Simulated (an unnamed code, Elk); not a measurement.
# ZrB: Kohn–Sham core eigenvalues

```
CELL_PARAMETERS angstrom
0.00000 2.32500 2.32500
2.32500 0.00000 2.32500
2.32500 2.32500 0.00000
ATOMIC_POSITIONS crystal
Zr 0.00000 0.00000 0.00000
B 0.50000 0.50000 0.50000
```

Atom numbers follow the list: Zr1, B2.

The cell comes from COD entry 9008776, which wasn't checked; take it as a given geometry.

Spin polarisation is left out, and whether a magnetic state lies lower isn't shown here.

These are results of Elk 11.2.3 with local patches, DFT, PBE, all-electron APW+lo, Dirac cores, scalar-relativistic bands, not measurements.

Numerical set-up: a Γ-centred 11×11×11 k mesh, Fermi–Dirac smearing of 0.0544 eV, R·Kmax = 8 on the mean sphere radius, lmax = 10, no spin polarisation; the unnamed code's LAPW agrees with Elk's plain run of this crystal in finding no gap (where the two part, Elk's levels and gaps are left out).

Levels are Kohn–Sham eigenvalues in eV below the Fermi level. Cores are solved by the Dirac equation on point nuclei, without Breit or QED terms; the bands are scalar-relativistic. These are initial-state values: measured binding energies are usually larger (except deep s levels of the heaviest atoms), while splittings and shifts carry over better.

Zr1 (sphere radius 2.38 bohr, 37.68 e inside): 1s 17809.2, 2s 2460.2, 2p1/2 2251.3, 2p3/2 2165.4, 3s 396.40, 3p1/2 318.65, 3p3/2 304.98, 3d3/2 167.95, 3d5/2 165.45
B2 (sphere radius 1.65 bohr, 3.68 e inside): 1s 171.49

Shifts from these values (positive: deeper below the Fermi level) under changes of the run:

```tsv
change	Zr1 1s (eV)	Zr1 3d5/2 (eV)	B2 1s (eV)
functional LDA	-26.16	+0.07	-2.21
volume scaled by 1.04	+0.28	+0.26	?
functional PBEsol	-11.79	?	-1.08
volume scaled by 1.02	+0.14	+0.13	+0.07
volume scaled by 0.98	-0.15	-0.14	-0.07
volume scaled by 0.96	-0.30	-0.28	-0.14
```

(1) What belongs in the row "functional PBEsol", column "Zr1 3d5/2 (eV)"?

(2) Give the missing entry: row "volume scaled by 1.04", column "B2 1s (eV)".

Answers

(1) -0.07.

(2) +0.14.

Wall-clock times with 2 atoms in the input: unnamed code, 20 s, on one thread of Arm Neoverse N1 (where recorded). Some hosts were shared with other jobs. The unnamed code was a development build.
